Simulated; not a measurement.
A plane-wave DFT run (scalar-relativistic PAW potentials unless the input names others): input and command.

```yaml
crystal:
  lattice:
    - [4.0200394264, 2.320970845, 2.631887208]
    - [-4.0200394264, 2.320970845, 2.631887208]
    - [0.0, -4.64194169, 2.631887208]
  atoms:
    - { symbol: Si, position: [0.7249988193, 0.3093791871, 0.499395088] }
    - { symbol: Si, position: [0.5103151104, 0.7387466049, 0.2847113791] }
    - { symbol: Si, position: [0.2956314015, 0.524062896, 0.7140787969] }
    - { symbol: O, position: [0.3041942052, 0.6786167916, 0.500302456] }
    - { symbol: O, position: [0.4948424448, 0.2973203124, 0.6909506956] }
    - { symbol: O, position: [0.6854906844, 0.487968552, 0.3096542164] }
    - { symbol: O, position: [0.9948424448, 0.3219867665, 0.6662842415] }
    - { symbol: O, position: [0.6608242303, -0.012031448, 0.3343206705] }
    - { symbol: O, position: [0.3288606593, 0.6539503375, 0.000302456] }
basis:
  ecutwfc: 420
kpoints:
  mp_grid: { grid: [6, 6, 6] }
hamiltonian:
  xc: pbe
scf:
  occupations: { method: gaussian, width: 0.05 }
  max_iter: 50
output:
  forces: true
  eigenvalues: true
  stress: true
magnetization:
  spin_polarized: true
  initial_magnetization: 7
```

```bash
dft run input.yaml --threads 2 --pin off --max-ram 5120MiB --backend cpu --events-out ev --progress --plain --runs-dir out
```

Abridged log:
```
Basis set: ecut = 420 eV, 2841 PW (Γ), exchange–correlation on 72×72×72 points (8 copies of the dense FFT grid, shifted against one another)
Bands: 37, of which v1, the nominal top of the filled ones, is band 24 counted from 1 (23 counted from 0)
Symmetry: 1 space group operations
k-points: 112 of 216 (time reversal used)
SCF iter   1: F=—  HF=-5292.145440 eV  |F-HF|=—  |Δ(HF+E_count)|=         —  Δρ=7.88e-2 (↑3.82e-2 ↓7.88e-2) dr2=1.59e1  dr2_m=1.76e0  M=7.000 μB ∫|m|=7.000 μB  β_m=1.00  ethr=3.10e-3  ⟨swp⟩=8.7  Hψ=46611  notcnv=0  defer=14
SCF iter   2: F=—  HF=-5320.693179 eV  |F-HF|=—  |Δ(HF+E_count)|=         —  Δρ=9.62e-2 (↑4.23e-2 ↓9.62e-2) dr2=1.21e1  dr2_m=4.65e0  M=0.000 μB ∫|m|=0.584 μB  β_m=0.30  ethr=3.10e-3  ⟨swp⟩=3.0  Hψ=18278  notcnv=0  defer=1166
Mixer restart at iter 2: flushing history
spin=Collinear: Resta preconditioning applied to the charge; magnetization (m = ρ↑ − ρ↓) channel mixes plain (no charge-response kernel on spin).
SCF iter   3: F=—  HF=-5319.056418 eV  |F-HF|=—  |Δ(HF+E_count)|=    1.64e0  Δρ=5.46e-2 (↑3.91e-2 ↓5.46e-2) dr2=2.70e0  dr2_m=2.39e0  M=0.000 μB ∫|m|=0.459 μB  β_m=0.30  ethr=3.10e-3  ⟨swp⟩=3.5  Hψ=16838  notcnv=0  defer=1175
SCF iter   4: F=—  HF=-5319.130326 eV  |F-HF|=—  |Δ(HF+E_count)|=   7.39e-2  Δρ=3.68e-2 (↑3.68e-2 ↓2.91e-2) dr2=4.89e-1  dr2_m=1.26e0  M=0.000 μB ∫|m|=0.350 μB  β_m=0.30  ethr=3.10e-3  ⟨swp⟩=2.6  Hψ=14311  notcnv=0  defer=1710
SCF iter   5: F=—  HF=-5319.434363 eV  |F-HF|=—  |Δ(HF+E_count)|=   3.04e-1  Δρ=2.31e-2 (↑2.07e-2 ↓2.31e-2) dr2=3.73e-2  dr2_m=6.43e-1  M=0.000 μB ∫|m|=0.269 μB  β_m=0.30  ethr=1.02e-3  ⟨swp⟩=2.9  Hψ=13683  notcnv=0  defer=1722
SCF iter   6: F=—  HF=-5319.596446 eV  |F-HF|=—  |Δ(HF+E_count)|=   1.62e-1  Δρ=1.61e-2 (↑1.61e-2 ↓1.58e-2) dr2=9.63e-3  dr2_m=3.40e-1  M=0.000 μB ∫|m|=0.207 μB  β_m=0.30  ethr=7.77e-5  ⟨swp⟩=2.1  Hψ=11713  notcnv=0  defer=1719
SCF iter   7: F=—  HF=-5319.684808 eV  |F-HF|=—  |Δ(HF+E_count)|=   8.84e-2  Δρ=1.17e-2 (↑1.15e-2 ↓1.17e-2) dr2=2.26e-3  dr2_m=1.81e-1  M=0.000 μB ∫|m|=0.159 μB  β_m=0.30  ethr=2.01e-5  ⟨swp⟩=2.1  Hψ=13764  notcnv=0  defer=1731
SCF iter   8: F=—  HF=-5319.729633 eV  |F-HF|=—  |Δ(HF+E_count)|=   4.48e-2  Δρ=8.50e-3 (↑8.48e-3 ↓8.50e-3) dr2=2.86e-4  dr2_m=9.72e-2  M=0.000 μB ∫|m|=0.122 μB  β_m=0.30  ethr=4.70e-6  ⟨swp⟩=2.0  Hψ=13423  notcnv=0  defer=1735
Mixer restart at iter 8: flushing history
spin-set hold released at iteration 8 (site moments contracting): the magnetisation degrees of freedom join the quasi-Newton model from the next iteration; the mixer history was flushed
SCF iter   9: F=—  HF=-5319.751866 eV  |F-HF|=—  |Δ(HF+E_count)|=   2.22e-2  Δρ=6.27e-3 (↑6.21e-3 ↓6.27e-3) dr2=1.58e-4  dr2_m=5.25e-2  M=0.000 μB ∫|m|=0.094 μB  β_m=0.65  ethr=5.95e-7  ⟨swp⟩=2.4  Hψ=13590  notcnv=0  defer=1735
SCF iter  10: F=—  HF=-5319.777181 eV  |F-HF|=—  |Δ(HF+E_count)|=   2.53e-2  Δρ=3.19e-4 (↑3.19e-4 ↓2.14e-4) dr2=2.62e-5  dr2_m=9.25e-5  M=0.000 μB ∫|m|=0.009 μB  β_m=0.82  ethr=3.28e-7  ⟨swp⟩=3.2  Hψ=18508  notcnv=0  defer=1735
SCF iter  11: F=—  HF=-5319.777384 eV  |F-HF|=—  |Δ(HF+E_count)|=   2.02e-4  Δρ=1.70e-4 (↑4.14e-5 ↓1.70e-4) dr2=3.22e-5  dr2_m=1.11e-5  M=0.000 μB ∫|m|=0.003 μB  β_m=0.84  ethr=5.46e-8  ⟨swp⟩=2.1  Hψ=13840  notcnv=0  defer=1731
SCF iter  12: F=—  HF=-5319.777391 eV  |F-HF|=—  |Δ(HF+E_count)|=   7.40e-6  Δρ=1.02e-4 (↑1.02e-4 ↓3.89e-5) dr2=2.06e-5  dr2_m=1.68e-6  M=0.000 μB ∫|m|=0.001 μB  β_m=0.73  ethr=5.46e-8  ⟨swp⟩=2.3  Hψ=12282  notcnv=0  defer=1731
SCF iter  13: F=—  HF=-5319.777388 eV  |F-HF|=—  |Δ(HF+E_count)|=   3.25e-6  Δρ=4.29e-5 (↑4.29e-5 ↓1.57e-5) dr2=3.52e-6  dr2_m=3.28e-7  M=0.000 μB ∫|m|=0.001 μB  β_m=0.84  ethr=4.30e-8  ⟨swp⟩=1.5  Hψ=8711  notcnv=0  defer=1731
SCF iter  14: F=—  HF=-5319.777388 eV  |F-HF|=—  |Δ(HF+E_count)|=   5.57e-7  Δρ=1.09e-5 (↑1.09e-5 ↓5.99e-6) dr2=2.80e-7  dr2_m=1.86e-8  M=0.000 μB ∫|m|=0.000 μB  β_m=0.70  ethr=7.33e-9  ⟨swp⟩=2.3  Hψ=10390  notcnv=0  defer=1731
SCF iter  15: F=—  HF=-5319.777388 eV  |F-HF|=—  |Δ(HF+E_count)|=   5.38e-8  Δρ=1.12e-6 (↑1.12e-6 ↓7.61e-7) dr2=2.58e-9  dr2_m=4.09e-10  M=0.000 μB ∫|m|=0.000 μB  β_m=0.72  ethr=2.08e-10  ⟨swp⟩=14.3  Hψ=48472  notcnv=0
SCF iter  16: F=-5319.777387 eV  HF=-5319.777387 eV  |F-HF|=2.91e-10  |Δ(HF+E_count)|=  4.97e-10  Δρ=3.29e-7 (↑3.29e-7 ↓3.10e-7) dr2=4.05e-10  dr2_m=3.61e-11  M=0.000 μB ∫|m|=0.000 μB  ethr=5.38e-12  ⟨swp⟩=3.6  Hψ=21180  notcnv=0
SCF 1 converged in 16 iterations: F = -5319.777387 eV  dr2 = 4.05e-10
WARN: the starting moments were not kept: the SCF closed with an absolute magnetisation of 4.5e-6 μB, where they sum to 7 μB in size (9 sites). That is at most 0.1 of that sum. Measured as dr2_m measures the in/out step, that magnetisation stands 2.4e-12 eV from none, at or under the dr2_threshold of 1.0e-7 eV: it is no larger than a step whose dr2_m would equal this threshold. The system may hold no moment; this SCF shows only that its start led to no more than that. To try another start: raise the starting moments (crystal.atoms[].spin, magnetization.per_species, magnetization.initial_magnet ...
SCF converged after 16 iterations
Magnetization: 0.0000 μB (24.0000 up, 24.0000 down)
Absolute magnetization: 0.0000 μB (∫|ρ↑−ρ↓|, with the PAW one-centre terms)
Spin contamination: 0.0000 ħ² per cell (⟨S²⟩ above its minimum at these occupations)
Per-site moments (μB) at R_I (Å): [(-1.17409433e-7, 0.61669311), (-1.70324357e-8, 0.58953261), (-1.02992330e-7, 0.61760164), (1.48054266e-7, 0.61760164), (3.67313311e-7, 0.70160720), (1.89983454e-7, 0.61669311), (-3.60729939e-8, 0.64988407), (1.23818335e-7, 0.58953261), (0.0, 0.64594716)]
Free energy (F): -5319.777387 eV
Harris-Foulkes:  -5319.777387 eV  (|F-HF|=2.91e-10)
Internal energy: -5319.777387 eV  (E = F + TS)
E sigma→0 (E₀):  -5319.777387 eV
Fermi energy:    3.041896 eV
--- Forces (eV/Å), atoms counted from 1 ---
  atom   1  Si     2.95205696    -6.15454154    -1.95463201
  atom   2  Si     3.54293778    -5.70686700    -8.81923622
  atom   3  Si     4.25173582    -5.48863563    -3.63649778
  atom   4  O     -1.83409567     6.17028518     0.16314570
  atom   5  O     -0.99954511     1.49392525     0.58187417
  atom   6  O     -4.66265872     4.75055601     0.02967687
  atom   7  O      0.81504276     1.42236384     2.67851287
  atom   8  O     -3.46640392     4.55086012     8.55637016
  atom   9  O     -0.59906541    -1.03794949     2.40078214
--- Stress (GPa, compression-positive) ---
       -0.643038      -9.572329      -0.944658
       -9.572329      11.417543       1.258389
       -0.944667       1.258399       7.076848
  P = ⅓ Tr σ = 5.9505 GPa (59.505 kbar)
```

Apart from outputs and empty bands, the input differs from a reference run on usual settings in magnetization: not typed → {"spin_polarized": true, "initial_magnetization": 7}; scf.max_iter: not typed → 50. The reference, at the same geometry (not necessarily relaxed), gave pressure 5.95 GPa, largest force 11.086 eV/Å, gap on the mesh 4.95 eV. This run converged in 16 SCF iterations (reference: 7) with an energy at zero smearing within 0.01 meV/atom of the reference's, pressure 5.95 GPa, largest force 11.086 eV/Å, gap on the mesh 4.95 eV.

Time: 80 s on 2 threads of Intel(R) Xeon(R) CPU @ 2.60GHz (Ice Lake), on a shared host, peak memory 1 GiB.